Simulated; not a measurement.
## HgSe: convergence with k mesh

Crystal: HgSe.

```xyz
2
Lattice="0.0000 3.0390 3.0390 3.0390 0.0000 3.0390 3.0390 3.0390 0.0000" Properties=species:S:1:pos:R:3 pbc="T T T"
Hg    0.0081    0.0492   -0.0090
Se    4.5444    4.6040    4.5260
```

The cell isn't the ideal one: atoms moved at random, drawn with an rms of 0.05 Å.

| Item | Value |
| --- | --- |
| Program | unnamed code |
| Task | convergence study |
| Functional | PBE |
| Potentials or basis | NC |
| Cutoff | 1170 eV (not typed: the program's choice for these potentials) |
| k mesh | 2 × 2 × 2 |
| Occupations | methfessel-paxton, width 0.1 eV |
| Spin | no spin polarisation |

These are the settings of the first run; the series varies k mesh, with any setting tied to it.

Hardware: 2 threads of Intel(R) Xeon(R) Processor @ 2.50GHz (Skylake/Cascade Lake), with other jobs on the host.

```
      k mesh  energy less the tightest run, at zero smearing (meV/atom)  pressure (GPa)  largest force (eV/Å)  SCF cycles  CPU time (s)  peak memory (GiB)
   2 × 2 × 2                                                     574.42            9.21                 0.162           8           5.3               0.37
   3 × 3 × 3                                                     124.78            5.95                 0.134           7            10               0.37
   4 × 4 × 4                                                      34.05            5.13                 0.128           7            22               0.42
   6 × 6 × 6                                                       4.11            4.80                 0.125           7            68               0.62
   7 × 7 × 7                                                       1.67            4.77                 0.125           7           110               0.79
   9 × 9 × 9                                                       0.30            4.75                 0.125           7           230                1.3
10 × 10 × 10                                                       0.13            4.75                 0.124           7           300                1.7
12 × 12 × 12                                                       0.00            4.75                 0.124           7           530                2.6
```

Against the tightest run, the energy stays within 1 meV/atom from 9 × 9 × 9 on; the pressure stays within 0.1 GPa from 6 × 6 × 6 on; the largest force stays within 0.005 eV/Å from 4 × 4 × 4 on. Meshes of other sizes hit other points, so gaps and Fermi surfaces needn't settle smoothly. The tightest run that finished is the yardstick and may itself not be fully converged.

Spin-orbit coupling is left out, which matters for the levels of Hg.
